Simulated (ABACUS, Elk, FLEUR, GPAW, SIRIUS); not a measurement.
## CdS: energy against volume and a worked fit

It takes space group F-43m (No. 216, cubic). Conventional cell: a = 5.833 Å, b = 5.833 Å, c = 5.833 Å, α = 90.00°, β = 90.00°, γ = 90.00°. Around Cd (site symmetry -43m) lie 4 S at 2.53 Å. Around S (site symmetry -43m) lie 4 Cd at 2.53 Å.

The cell was scaled at fixed shape and fractions and run with SIRIUS, PseudoDojo 0.4.1 PBEsol standard (scalar relativistic), cutoff 1388 eV; PBEsol, k mesh 8 × 8 × 8 on the cell of 2 atoms, fermi-dirac occupations of 0.05 eV, no spin polarisation, no spin-orbit coupling. Energies are those that the program minimises, any entropy of the smearing included.

| V (Å³/atom) | energy over the lowest row (meV/atom) |
| --- | --- |
| 23.3192 | 16.823 |
| 23.8154 | 6.692 |
| 24.3115 | ? |
| 24.8077 | 0.000 |
| 25.3038 | 2.495 |
| 25.8000 | 8.334 |
| 26.2961 | 17.162 |

Task: Fit the third-order Birch-Murnaghan form, give V0, B0 and B′, and predict the energy left open.

Result: With y = (V0/V)^(2/3), E = E0 + (9 V0 B0/16) [(y - 1)³ B′ + (y - 1)² (6 - 4y)]. Least squares through the rows shown give V0 = 24.7169 Å³/atom, E0 = -0.062 meV, B0 = 61.41 GPa (1 eV/Å³ = 160.218 GPa) and B′ = 4.60, with a largest miss of 0.001 meV. At V = 24.3115 the form with these constants gives 1.252 meV; the run gave 1.250 meV an atom. Other set-ups at this level, from all their volumes (Å³/atom, GPa): ABACUS, PseudoDojo NC SR 0.4.1 PBEsol standard, plane waves: V0 24.726, B0 61.43; Elk, all-electron APW+lo, large basis: V0 24.716, B0 61.43; FLEUR, all-electron, FLAPW: V0 24.713, B0 61.38; GPAW, PAW data sets generated for this functional: V0 24.633, B0 62.07.

Wall time of the runs with 2 atoms in the input: PBEsol equation of state in GPAW, 1.8 min on one thread. They ran on Intel Xeon processors. Time covers all that its run computed. The hosts were shared with other jobs, which can slow a run.
